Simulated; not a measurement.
## CdO (Monteponite): equation of state with revPBE

The system is CdO (Monteponite).

```
CELL_PARAMETERS angstrom
0.00000 2.34950 2.34950
2.34950 0.00000 2.34950
2.34950 2.34950 0.00000
ATOMIC_POSITIONS crystal
Cd 0.00000 0.00000 0.00000
O 0.50000 0.50000 0.50000
```

```json
{"Program": "unnamed code", "Task": "equation of state", "Functional": "revPBE", "Potentials or basis": "built-in PAW", "Cutoff": "420 eV", "Density cutoff": "1680 eV", "k mesh": "10 × 10 × 10", "Occupations": "fermi-dirac, width 0.05 eV", "Spin": "no spin polarisation"}
```

```json
{
  "Equilibrium volume": "13.89 Å³/atom (rough: see the caveat)",
  "Bulk modulus": "116 GPa (rough)"
}
```

Energy against volume, from the lowest point:
| volume (Å³/atom) | energy (meV/atom) |
| --- | --- |
| 12.191 | 96.12 |
| 12.451 | 66.18 |
| 12.710 | 42.60 |
| 12.970 | 24.75 |
| 13.229 | 12.07 |
| 13.488 | 3.94 |
| 13.748 | 0.00 |

All runs of the series together: 6.2 s on 2 threads of Arm Neoverse V1, with other jobs on the host.

Caveat: the potentials were made for another functional, which shifts forces and pressure; the minimum lies near or beyond the end of the volumes run.
